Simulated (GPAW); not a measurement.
# B2W (P6/mmm) in GPAW: notebook

The runs below take B2W through relaxation of cell and atoms, with PBEsol, PBEsol+D3, PBEsol+D3(BJ), PBEsol+D3(BJ)+ATM, PBEsol+D4.

Program: GPAW 26.7.0. These are calculated values, not measurements. Logs are shortened: lines on timing, memory, paths and dates and some standing lists are left out, and cuts for length are marked. The log counts tension as positive stress, the text compression.

## 1. The structure

It takes space group P6/mmm (No. 191, hexagonal). The conventional cell has a = 3.020 Å, b = 3.020 Å, c = 3.050 Å, α = 90.00°, β = 90.00°, γ = 120.00°. W (site symmetry 6/mmm) has 12 B at 2.32 Å as nearest neighbours. Around B (site symmetry -6m2) lie 3 B at 1.74 Å.

## 2. Relaxation of cell and atoms, PBEsol

File run.py:

```python
from ase import Atoms
from ase.filters import FrechetCellFilter
from ase.io import write
from ase.optimize import BFGS
from gpaw import GPAW, PW, setup_paths

setup_paths.insert(0, '.')

atoms = Atoms(['W', 'B', 'B'],
              cell=[[3.02, 0.0, 0.0],
                    [-1.51, 2.6153967194, 0.0],
                    [0.0, 0.0, 3.05]],
              scaled_positions=[[0.0, 0.0, 0.0],
                                [0.6666666667, 0.3333333333, 0.5],
                                [0.3333333333, 0.6666666667, 0.5]],
              pbc=True)

calc = GPAW(mode=PW(800),
            xc='PBEsol',
            kpts={'size': (7, 7, 6), 'gamma': True},
            occupations={'name': 'fermi-dirac', 'width': 0.05},
            nbands=21,
            convergence={'density': 1e-05, 'forces': 0.0001},
            maxiter=150,
            txt='gpaw.txt')
atoms.calc = calc
opt = BFGS(FrechetCellFilter(atoms), trajectory='relax.traj', logfile='-')
done = opt.run(fmax=0.02, steps=60)
calc.write('gs.gpw')
write('result.traj', atoms)
print('Converged:', done)
print('Cell:', atoms.cell.cellpar().round(4))
print('Volume:', round(atoms.get_volume(), 4))
print(atoms.get_scaled_positions().round(5))
```

Potentials or basis: PAW data sets generated in the run's folder for this functional, pw.

The run is started by

```
> gpaw-setup -f PBEsol B W
> OMP_NUM_THREADS=1 python run.py
```

gpaw.txt:

```text
__  _  _
 | _ |_)|_||  |
 |__||  | ||/\| - 26.7.0

Input parameters:
  mode=PW(ecut=800.0),
  convergence={'density': 1e-05, 'forces': 0.0001},
  kpts=MonkhorstPack(size=(7, 7, 6), gamma=True),
  maxiter=150,
  nbands=21,
  occupations=Occupations(name='fermi-dirac', width=0.05),
  xc=XC(name='PBEsol')

Diagonalizing LCAO Hamiltonian
Converting LCAO to pw mode

         B
            B

       W

Atoms  # Å, Bohr magnetons
|   | symbol |         x |        y |        z |    initial magnetic moments |
|---|--------|-----------|----------|----------|-----------------------------|
| 0 |      W |  0.000000 | 0.000000 | 0.000000 | ( 0.0000,  0.0000,  0.0000) |
| 1 |      B |  1.510000 | 0.871799 | 1.525000 | ( 0.0000,  0.0000,  0.0000) |
| 2 |      B | -0.000000 | 1.743598 | 1.525000 | ( 0.0000,  0.0000,  0.0000) |

Unit cell  # Å
| periodic |         x |        y |        z |  lengths |     angles |
|----------|-----------|----------|----------|----------|------------|
|      yes |  3.020000 | 0.000000 | 0.000000 | 3.020000 |  90.000000 |
|      yes | -1.510000 | 2.615397 | 0.000000 | 3.020000 |  90.000000 |
|      yes |  0.000000 | 0.000000 | 3.050000 | 3.050000 | 120.000000 |

Number of symmetries: 24
Symmetry operations  # r_c * U_cc + t_c -> r_c
|    | kind |            matrix            |
|----|------|------------------------------|
|  0 |  σ   |  1, 1, 0,  0,-1, 0,  0, 0, 1 |
|  1 |  C2  |  1, 1, 0,  0,-1, 0,  0, 0,-1 |
|  2 |  C6  |  1, 1, 0, -1, 0, 0,  0, 0, 1 |
|  3 |  S6  |  1, 1, 0, -1, 0, 0,  0, 0,-1 |
|  4 |  E   |  1, 0, 0,  0, 1, 0,  0, 0, 1 |
|  5 |  σ   |  1, 0, 0,  0, 1, 0,  0, 0,-1 |
|  6 |  σ   |  1, 0, 0, -1,-1, 0,  0, 0, 1 |
|  7 |  C2  |  1, 0, 0, -1,-1, 0,  0, 0,-1 |
|  8 |  σ   |  0, 1, 0,  1, 0, 0,  0, 0, 1 |
[... 149 lines left out ...]
SCF iterations
|iter     | |      energy | eigst |  dens |force |
|---------|-|-------------|-------|-------|------|
|iter:   1| |  -28.424948 | +0.22 |       |      |
|iter:   2| |  -27.951606 | -2.48 | -0.95 |      |
|iter:   3| |  -26.811543 | -1.50 | -1.02 |      |
|iter:   4| |  -26.826012 | -3.49 | -1.84 |      |
|iter:   5| |  -26.837415 | -3.79 | -2.12 |      |
|iter:   6| |  -26.837586 | -5.59 | -3.14 |      |
|iter:   7| |  -26.837604c| -6.53 | -3.61 |      |
|iter:   8| |  -26.837604c| -8.37c| -4.43 |      |
|iter:   9| |  -26.837604c| -9.12c| -5.18c|      |
|iter:  10| |  -26.837604c|-10.14c| -6.10c|-16.53c|

Converged in 10 steps
Energy contributions relative to reference atoms: (reference = -439974.485865)

Energy contributions:
  Kinetic:          38.798806
  Coulomb:         -32.002361
  Zero:             -0.039269
  External:          0.000000
  Xc:              -33.590757
  Entropy:          -0.008044
  Spinorbit:         0.000000
  ----------------------------
  Free energy:     -26.841626
  Extrapolated:    -26.837604
[... 27 lines left out ...]
No gap
No difference between direct/indirect transitions

Stress tensor  # eV/Ang^3
|         x |         y |         z |
|-----------|-----------|-----------|
| -0.143874 |  0.000000 |  0.000000 |
| -0.000000 | -0.143874 |  0.000000 |
|  0.000000 |  0.000000 | -0.249441 |

Forces  # eV/Ang
|        x |        y |       z |
|----------|----------|---------|
| -0.00000 |  0.00000 | 0.00000 |  # W    0
|  0.00000 |  0.00000 | 0.00000 |  # B    1
|  0.00000 | -0.00000 | 0.00000 |  # B    2
[... 8 lines left out ...]
Atoms  # Å, Bohr magnetons
|   | symbol |         x |        y |        z |    initial magnetic moments |
|---|--------|-----------|----------|----------|-----------------------------|
| 0 |      W | -0.000000 | 0.000000 | 0.000000 | ( 0.0000,  0.0000,  0.0000) |
| 1 |      B |  1.518330 | 0.876608 | 1.539616 | ( 0.0000,  0.0000,  0.0000) |
| 2 |      B | -0.000000 | 1.753217 | 1.539616 | ( 0.0000,  0.0000,  0.0000) |

Unit cell  # Å
| periodic |         x |        y |        z |  lengths |     angles |
|----------|-----------|----------|----------|----------|------------|
|      yes |  3.036660 | 0.000000 | 0.000000 | 3.036660 |  90.000000 |
|      yes | -1.518330 | 2.629825 | 0.000000 | 3.036660 |  90.000000 |
|      yes |  0.000000 | 0.000000 | 3.079231 | 3.079231 | 120.000000 |

Number of symmetries: 24
Symmetry operations  # r_c * U_cc + t_c -> r_c
|    | kind |            matrix            |
|----|------|------------------------------|
[... 481 lines left out ...]
| -0.00000 |  0.00000 | 0.00000 |  # B    1
|  0.00000 |  0.00000 | 0.00000 |  # B    2
[... 8 lines left out ...]
Atoms  # Å, Bohr magnetons
|   | symbol |         x |        y |         z |    initial magnetic moments |
|---|--------|-----------|----------|-----------|-----------------------------|
| 0 |      W | -0.000000 | 0.000000 | -0.000000 | ( 0.0000,  0.0000,  0.0000) |
| 1 |      B |  1.537805 | 0.887852 |  1.585151 | ( 0.0000,  0.0000,  0.0000) |
| 2 |      B | -0.000000 | 1.775705 |  1.585151 | ( 0.0000,  0.0000,  0.0000) |

Unit cell  # Å
| periodic |         x |         y |         z |  lengths |     angles |
|----------|-----------|-----------|-----------|----------|------------|
|      yes |  3.075611 | -0.000000 |  0.000000 | 3.075611 |  90.000000 |
|      yes | -1.537805 |  2.663557 | -0.000000 | 3.075611 |  90.000000 |
|      yes | -0.000000 |  0.000000 |  3.170303 | 3.170303 | 120.000000 |

Number of symmetries: 24
Symmetry operations  # r_c * U_cc + t_c -> r_c
|    | kind |            matrix            |
|----|------|------------------------------|
|  0 |  σ   |  1, 1, 0,  0,-1, 0,  0, 0, 1 |
|  1 |  C2  |  1, 1, 0,  0,-1, 0,  0, 0,-1 |
|  2 |  C6  |  1, 1, 0, -1, 0, 0,  0, 0, 1 |
|  3 |  S6  |  1, 1, 0, -1, 0, 0,  0, 0,-1 |
|  4 |  E   |  1, 0, 0,  0, 1, 0,  0, 0, 1 |
|  5 |  σ   |  1, 0, 0,  0, 1, 0,  0, 0,-1 |
|  6 |  σ   |  1, 0, 0, -1,-1, 0,  0, 0, 1 |
|  7 |  C2  |  1, 0, 0, -1,-1, 0,  0, 0,-1 |
|  8 |  σ   |  0, 1, 0,  1, 0, 0,  0, 0, 1 |
[... 202 lines left out ...]
No gap
No difference between direct/indirect transitions

Stress tensor  # eV/Ang^3
|        x |        y |         z |
|----------|----------|-----------|
| 0.025870 | 0.000000 |  0.000000 |
| 0.000000 | 0.025870 |  0.000000 |
| 0.000000 | 0.000000 | -0.027765 |

Forces  # eV/Ang
|        x |        y |       z |
|----------|----------|---------|
| -0.00000 | -0.00000 | 0.00000 |  # W    0
|  0.00000 | -0.00000 | 0.00000 |  # B    1
|  0.00000 |  0.00000 | 0.00000 |  # B    2
[... 237 lines left out ...]
No gap
No difference between direct/indirect transitions

Stress tensor  # eV/Ang^3
|        x |         y |         z |
|----------|-----------|-----------|
| 0.029876 |  0.000000 |  0.000000 |
| 0.000000 |  0.029876 |  0.000000 |
| 0.000000 | -0.000000 | -0.006096 |

Forces  # eV/Ang
|        x |        y |       z |
|----------|----------|---------|
| -0.00000 |  0.00000 | 0.00000 |  # W    0
|  0.00000 |  0.00000 | 0.00000 |  # B    1
|  0.00000 | -0.00000 | 0.00000 |  # B    2
[... 7 lines left out ...]
Atoms  # Å, Bohr magnetons
|   | symbol |         x |        y |         z |    initial magnetic moments |
|---|--------|-----------|----------|-----------|-----------------------------|
| 0 |      W | -0.000000 | 0.000000 | -0.000000 | ( 0.0000,  0.0000,  0.0000) |
| 1 |      B |  1.528397 | 0.882420 |  1.613664 | ( 0.0000,  0.0000,  0.0000) |
| 2 |      B | -0.000000 | 1.764840 |  1.613664 | ( 0.0000,  0.0000,  0.0000) |

Unit cell  # Å
| periodic |         x |         y |         z |  lengths |     angles |
|----------|-----------|-----------|-----------|----------|------------|
|      yes |  3.056793 | -0.000000 |  0.000000 | 3.056793 |  90.000000 |
|      yes | -1.528397 |  2.647261 | -0.000000 | 3.056793 |  90.000000 |
|      yes | -0.000000 |  0.000000 |  3.227328 | 3.227328 | 120.000000 |

Number of symmetries: 24
Symmetry operations  # r_c * U_cc + t_c -> r_c
|    | kind |            matrix            |
|----|------|------------------------------|
|  0 |  σ   |  1, 1, 0,  0,-1, 0,  0, 0, 1 |
|  1 |  C2  |  1, 1, 0,  0,-1, 0,  0, 0,-1 |
|  2 |  C6  |  1, 1, 0, -1, 0, 0,  0, 0, 1 |
|  3 |  S6  |  1, 1, 0, -1, 0, 0,  0, 0,-1 |
|  4 |  E   |  1, 0, 0,  0, 1, 0,  0, 0, 1 |
|  5 |  σ   |  1, 0, 0,  0, 1, 0,  0, 0,-1 |
|  6 |  σ   |  1, 0, 0, -1,-1, 0,  0, 0, 1 |
|  7 |  C2  |  1, 0, 0, -1,-1, 0,  0, 0,-1 |
|  8 |  σ   |  0, 1, 0,  1, 0, 0,  0, 0, 1 |
[... 203 lines left out ...]
No gap
No difference between direct/indirect transitions

Stress tensor  # eV/Ang^3
|         x |         y |        z |
|-----------|-----------|----------|
|  0.022706 | -0.000000 | 0.000000 |
| -0.000000 |  0.022706 | 0.000000 |
|  0.000000 | -0.000000 | 0.006065 |

Forces  # eV/Ang
|        x |        y |       z |
|----------|----------|---------|
|  0.00000 |  0.00000 | 0.00000 |  # W    0
| -0.00000 |  0.00000 | 0.00000 |  # B    1
|  0.00000 | -0.00000 | 0.00000 |  # B    2
[... 236 lines left out ...]
No gap
No difference between direct/indirect transitions

Stress tensor  # eV/Ang^3
|        x |         y |        z |
|----------|-----------|----------|
| 0.008623 |  0.000000 | 0.000000 |
| 0.000000 |  0.008623 | 0.000000 |
| 0.000000 | -0.000000 | 0.005491 |

Forces  # eV/Ang
|        x |        y |       z |
|----------|----------|---------|
|  0.00000 |  0.00000 | 0.00000 |  # W    0
|  0.00000 |  0.00000 | 0.00000 |  # B    1
| -0.00000 | -0.00000 | 0.00000 |  # B    2
[... 7 lines left out ...]
Atoms  # Å, Bohr magnetons
|   | symbol |         x |        y |         z |    initial magnetic moments |
|---|--------|-----------|----------|-----------|-----------------------------|
| 0 |      W | -0.000000 | 0.000000 | -0.000000 | ( 0.0000,  0.0000,  0.0000) |
| 1 |      B |  1.518083 | 0.876466 |  1.624950 | ( 0.0000,  0.0000,  0.0000) |
| 2 |      B | -0.000000 | 1.752932 |  1.624950 | ( 0.0000,  0.0000,  0.0000) |

Unit cell  # Å
| periodic |         x |         y |        z |  lengths |     angles |
|----------|-----------|-----------|----------|----------|------------|
|      yes |  3.036167 | -0.000000 | 0.000000 | 3.036167 |  90.000000 |
|      yes | -1.518083 |  2.629398 | 0.000000 | 3.036167 |  90.000000 |
|      yes | -0.000000 |  0.000000 | 3.249900 | 3.249900 | 120.000000 |

Number of symmetries: 24
Symmetry operations  # r_c * U_cc + t_c -> r_c
|    | kind |            matrix            |
|----|------|------------------------------|
|  0 |  σ   |  1, 1, 0,  0,-1, 0,  0, 0, 1 |
|  1 |  C2  |  1, 1, 0,  0,-1, 0,  0, 0,-1 |
|  2 |  C6  |  1, 1, 0, -1, 0, 0,  0, 0, 1 |
|  3 |  S6  |  1, 1, 0, -1, 0, 0,  0, 0,-1 |
|  4 |  E   |  1, 0, 0,  0, 1, 0,  0, 0, 1 |
|  5 |  σ   |  1, 0, 0,  0, 1, 0,  0, 0,-1 |
|  6 |  σ   |  1, 0, 0, -1,-1, 0,  0, 0, 1 |
|  7 |  C2  |  1, 0, 0, -1,-1, 0,  0, 0,-1 |
|  8 |  σ   |  0, 1, 0,  1, 0, 0,  0, 0, 1 |
[... 202 lines left out ...]
No gap
No difference between direct/indirect transitions

Stress tensor  # eV/Ang^3
|        x |        y |        z |
|----------|----------|----------|
| 0.001610 | 0.000000 | 0.000000 |
| 0.000000 | 0.001610 | 0.000000 |
| 0.000000 | 0.000000 | 0.001104 |

Forces  # eV/Ang
|       x |        y |       z |
|---------|----------|---------|
| 0.00000 | -0.00000 | 0.00000 |  # W    0
| 0.00000 | -0.00000 | 0.00000 |  # B    1
| 0.00000 |  0.00000 | 0.00000 |  # B    2

# Writing to gs.gpw (mode='')
```

Wall time 65 s (1 thread of Intel Xeon 6975P-C (Granite Rapids), shared host); peak memory 0.24 GiB.

What came out:

```yaml
Free_energy: -27.0358 eV
Relaxed_volume: 8.65 Å³/atom
Relaxed_cell: a = 3.036 Å, b = 3.036 Å, c = 3.250 Å, α = 90.00°, β = 90.00°, γ = 120.00°
Space_group_after_relaxing_to_0.05_Å: P6/mmm (No. 191)
Energy_gained_by_relaxing: 64.3 meV/atom
Ionic_steps: 8
Pressure_after_relaxing: -0.2 GPa
Band_gap_on_the_k_mesh: none (metal or under the smearing width)
```

Stress tensor (GPa, compression positive):
```
-0.26  0.00  0.00
 0.00 -0.26  0.00
 0.00  0.00 -0.18
```

The path:
```tsv
step	energy change (eV)	largest force (eV/Å)	pressure (GPa)	volume (Å³)
1	0.0000	0.0000	28.69	24.09
2	-0.0822	0.0000	19.57	24.59
3	-0.1742	0.0000	0.28	25.85
4	-0.1776	0.0000	-1.28	25.97
5	-0.1838	0.0000	-2.87	26.11
6	-0.1897	0.0000	-2.75	26.12
7	-0.1927	0.0000	-1.21	26.01
8	-0.1930	0.0000	-0.23	25.94
```

Final structure:
```cif
data_structure
_symmetry_space_group_name_H-M 'P 1'
_symmetry_Int_Tables_number 1
_cell_length_a 3.0362
_cell_length_b 3.0362
_cell_length_c 3.2499
_cell_angle_alpha 90.000
_cell_angle_beta 90.000
_cell_angle_gamma 120.000
_cell_volume 25.94
loop_
_atom_site_label
_atom_site_type_symbol
_atom_site_fract_x
_atom_site_fract_y
_atom_site_fract_z
_atom_site_occupancy
W1 W 0.00000 0.00000 0.00000 1
B1 B 0.66667 0.33333 0.50000 1
B2 B 0.33333 0.66667 0.50000 1
```

Caveat: the real-space grid changes only in steps as the cell moves.

[end of part 1 of 2]
